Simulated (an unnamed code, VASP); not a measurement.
## BiSe: VASP beside the unnamed code

```
Bi Se
1.0
     0.00000    3.08078    3.08078
     3.08078    0.00000    3.08078
     3.08078    3.08078    0.00000
Bi Se
1 1
Direct
  0.00000 0.00000 0.00000
  0.50000 0.50000 0.50000
```

Alike in both runs: functional PBE; k mesh 6 × 6 × 6; occupations gaussian, width 0.1 eV; no spin polarisation.

The unnamed code relaxed the structure, and its values are those at the end. VASP's run is a single point on that final structure, the one shown.

|  | VASP | unnamed code |
| --- | --- | --- |
| version | VASP 6.6.1 | unnamed code |
| potentials or method | VASP PAW PBE potentials, release 64 (Bi_d, Se) | scalar-relativistic, plane waves, PAW |
| plane-wave cutoff (eV) | 520 | 420 |
| valence electrons in the cell | 21 | 31 |

The unnamed code gave:

* gap on the k mesh at the Fermi level (eV): none
* pressure (GPa): 0.1

**Question.** What did VASP give for the same quantities?

**Answer.** gap on the k mesh at the Fermi level (eV): none; pressure (GPa): 0.0.

A gap of «none» marks a metal or a gap that the smearing closes. The two sets of potentials don't hold the same shells in valence.

Caveats: spin-orbit coupling is left out, which moves the levels of the heavy elements.
